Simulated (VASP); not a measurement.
CaNi2:

```
Ni Ca
1.0
     0.00000    3.56266    3.56266
     3.56266    0.00000    3.56266
     3.56266    3.56266    0.00000
Ni Ca
4 2
Direct
  0.12500 0.12500 0.62500
  0.12500 0.62500 0.12500
  0.62500 0.12500 0.12500
  0.12500 0.12500 0.12500
  0.75000 0.75000 0.75000
  0.50000 0.50000 0.50000
```

The cell is a database's computed one.

```yaml
Program: VASP 6.6.1
Task: relaxation of cell and atoms
Functional: BLYP
Potentials_or_basis: VASP PAW PBE potentials, release 64 (Ni, Ca_sv)
Cutoff: 600 eV
k_mesh: 7 × 7 × 7
Occupations: fermi-dirac, width 0.05 eV
Spin: collinear spin, typed start
Starting_moments: "[1.0, 1.0, 1.0, 1.0, 0.0, 0.0] μB"
```

At the start: pressure 7.3 GPa; volume 15.07 Å³/atom.

Q: Where does the relaxation end?

A: Over 3 steps the energy falls by 24.9 meV/atom and the volume is 16.24 Å³/atom (+7.7 %); space group Fd-3m (No. 227, to 0.05 Å); moment 0.00 μB per cell.

Step by step:
| step | energy change (eV) | largest force (eV/Å) | pressure (GPa) | volume (Å³) |
| --- | --- | --- | --- | --- |
| 1 | 0.0000 | 0.0000 | 7.26 | 90.44 |
| 2 | -0.1374 | 0.0000 | -1.90 | 99.68 |
| 3 | -0.1495 | 0.0000 | 0.06 | 97.43 |

Final structure:
```
Ni Ca
1.0
     0.00000    3.65215    3.65215
     3.65215    0.00000    3.65215
     3.65215    3.65215    0.00000
Ni Ca
4 2
Direct
  0.12500 0.12500 0.62500
  0.12500 0.62500 0.12500
  0.62500 0.12500 0.12500
  0.12500 0.12500 0.12500
  0.75000 0.75000 0.75000
  0.50000 0.50000 0.50000
```

Caveat: the PAW data sets were made with another functional, which shifts forces and pressure a little.

Run time: the BLYP cell relaxation behind this (6 atoms in its input) took 12 min of wall time on one MPI rank of Intel Xeon 6975P-C (Granite Rapids). Command: `mpirun -np 1 vasp_std > vasp.out`. The host was shared, so the time is rough.
